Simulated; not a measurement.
BaZrO3 from BaO and ZrO2, a reaction energy

Program: the Python package of the program (0.2.0).

At the Python prompt:
```pycon
>>> from collections import Counter
>>> import warnings
>>> import dft as az
>>> import numpy as np
>>> from pymatgen.analysis.reaction_calculator import ComputedReaction
>>> from pymatgen.entries.computed_entries import ComputedEntry
>>> def solve(name, crystal):
...     calc = crystal.calculation()
...     calc = calc.scf(tolerance=1e-06, self_checks="low").pseudopotentials("nc")
...     calc = calc.functional("r2SCAN", dispersion="d4")
...     calc = calc.kpoints(spacing=0.52).occupations("fixed")
...     calc = calc.stress()
...     return calc.run(threads=1)
...
>>> def counts(outcome):
...     return Counter(site.symbol for site in outcome.lattice.sites)
...
>>> def volume_per_atom(outcome):
...     return abs(np.linalg.det(outcome.lattice.cell_ang)) / len(outcome.lattice.sites)
...
>>> warnings.simplefilter("ignore", az.DeckWarning)
>>> phases = {}
>>> bazro3_i4_mcm = (
...     az.Lattice.from_parameters(5.95393, 5.95393, 8.42788, alpha=90, beta=90, gamma=90)
...     .space_group(140, hermann_mauguin="I4/mcm")
...     .atom("Ba", (0.0, 0.5, 0.25))
...     .atom("Zr", (0.0, 0.0, 0.0))
...     .atom("O", (0.5, 0.5, 0.25))
...     .atom("O", (0.73937, 0.23937, 0.0))
...     .primitive()
... )
>>> phases["BaZrO3 I4/mcm"] = bazro3_i4_mcm
>>> bao_fm_3m = (
...     az.Lattice.fcc(5.5)
...     .space_group(225)
...     .atom("Ba", (0.0, 0.0, 0.0))
...     .atom("O", (0.5, 0.0, 0.0))
...     .primitive()
... )
>>> phases["BaO Fm-3m"] = bao_fm_3m
>>> zro2_fm_3m = (
...     az.Lattice.fcc(5.07)
...     .space_group(225)
...     .atom("Zr", (0.0, 0.0, 0.0))
...     .atom("O", (0.25, 0.75, 0.75))
...     .primitive()
... )
>>> phases["ZrO2 Fm-3m"] = zro2_fm_3m
>>> done = {name: solve(name, crystal) for name, crystal in phases.items()}
>>> entry = {name: ComputedEntry(dict(counts(o)), o.report["free_energy_ev"]) for name, o in done.items()}
>>> reaction = ComputedReaction([entry["BaO Fm-3m"], entry["ZrO2 Fm-3m"]], [entry["BaZrO3 I4/mcm"]])
>>> reaction.normalize_to(entry["BaZrO3 I4/mcm"].composition.reduced_composition)
>>> print(reaction)
BaO + ZrO2 -> BaZrO3
>>> print("energy per formula unit of the product:", round(reaction.calculated_reaction_energy, 4), "eV")
energy per formula unit of the product: -1.3837 eV
>>> for name, o in done.items():
...     print(f"  {name:18s} {volume_per_atom(o):7.3f} A^3/atom")
...
  BaZrO3 I4/mcm       14.938 A^3/atom
  BaO Fm-3m           20.797 A^3/atom
  ZrO2 Fm-3m          10.860 A^3/atom
```

The settings weren't tested for convergence. No spin polarisation was allowed. Such functionals run on norm-conserving files made under PBE, which can move pressures by some GPa. Energy and stress may still move on a finer k-point mesh. The program warned that this SCF threshold is loose for forces or stresses. The cells come from databases of deposited and of computed structures, and not all need be stable phases. The reactants and the product are the structures named, not necessarily the lowest of each compound, so sign and change of volume hang on that choice. A semilocal functional's error on such energies is often 0.05 to 0.1 eV an atom, and 0.1 to 0.3 eV against gases such as O2 or F2. The script silences the warnings on its input, which a real study should read. Wall time of the script: 41 s on 1 thread of Arm Neoverse V2, with other jobs on the host, peak memory 2.5 GiB.
